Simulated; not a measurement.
The system is MnV.

```xyz
2
Lattice="2.9000 0.0000 0.0000 0.0000 2.9000 0.0000 0.0000 0.0000 2.9000" Properties=species:S:1:pos:R:3 pbc="T T T"
Mn    0.0000    0.0000    0.0000
V     1.4500    1.4500    1.4500
```

Base run:

| Quantity | Value |
| --- | --- |
| Program | unnamed code |
| Functional | PBE |
| Potentials or basis | built-in PAW |
| Cutoff | 420 eV (not typed: the program's choice for these potentials) |
| k mesh | 8 × 8 × 8 |
| Occupations | fermi-dirac, width 0.05 eV |
| Spin | collinear spin, ferromagnetic start |
| Starting moments | [4.0, 2.0] μB |
| Fixed moment | 6 μB |

Its results: pressure 50.9 GPa; site moments Mn +3.45; V +1.77 μB.

Question: The run is repeated on the same cell with these changes: fixed moment from 6 μB to 4.5 μB; moments at the start from [4.0, 2.0] to [3.0, 1.5]. What comes out?

Answer: Pressure 31.0 GPa; site moments Mn +2.92; V +1.07 μB.

Caveats: the pressure on the cell as given is tens of GPa; the total moment is fixed, so each spin has its own Fermi level; the thresholds are loose for stress.

Run times: two timed runs behind this (PBE single point; inputs of 2 atoms) took 1.7 s of wall time each, on 2 threads of Arm Neoverse V1. The hosts were shared, so the times are rough. The program was a development build.
